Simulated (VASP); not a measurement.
Ti2O: single point with PBE

The system is Ti2O.

```
Ti O
1.0
     2.98645    0.00000    0.00000
    -1.49322    2.58634    0.00000
     0.00000    0.00000    4.75697
Ti O
2 1
Cartesian
  1.4932 0.8621 1.2661
  0.0000 1.7242 3.4909
  0.0000 0.0000 0.0000
```

The cell isn't the ideal one: uniaxial strain along c, a, b and atoms relaxed: -1.0 %.

```json
{
  "Program": "VASP 6.6.1",
  "Task": "single point",
  "Functional": "PBE",
  "Potentials or basis": "VASP PAW PBE potentials, release 64 (Ti_sv, O)",
  "Cutoff": "520 eV",
  "k mesh": "18 × 18 × 10",
  "Occupations": "gaussian, width 0.1 eV",
  "Spin": "no spin polarisation"
}
```

```yaml
Pressure: 1.5 GPa
Largest_force: 0.028 eV/Å
Band_gap_on_the_k_mesh: none (metal or under the smearing width)
```

Forces on the atoms (eV/Å):
```
Ti   0.000  0.000 -0.028
Ti   0.000  0.000  0.028
O    0.000  0.000  0.000
```

Stress tensor (GPa, compression positive):
```
0.41 0.00 0.00
0.00 0.41 0.00
0.00 0.00 3.62
```

Levels at points of the mesh, in eV from the Fermi level:
| k point | band 12 | band 13 | band 14 | band 15 | band 16 | band 17 | band 18 | band 19 |
| --- | --- | --- | --- | --- | --- | --- | --- | --- |
| (0.00, 0.00, 0.00) | -6.08 | -3.70 | -0.11 | 0.24 | 0.52 | 0.52 | 1.05 | 1.05 |
| (0.50, 0.00, 0.00) | -6.49 | -2.57 | -1.32 | -0.56 | 1.26 | 1.64 | 2.74 | 2.80 |
| (0.00, 0.00, 0.50) | -6.15 | -1.76 | -1.59 | 0.08 | 0.08 | 1.25 | 1.93 | 1.93 |
| (0.50, 0.00, 0.50) | -6.41 | -1.59 | -1.26 | -0.58 | -0.26 | 0.97 | 2.56 | 2.78 |

It took 4.4 min on 1 thread of Intel(R) Xeon(R) 6975P-C (Granite Rapids) (shared host), peak memory 0.34 GiB.

Caveat: semilocal functionals often make such compounds metallic where correlation or magnetic order opens a gap, which also shifts bond lengths.
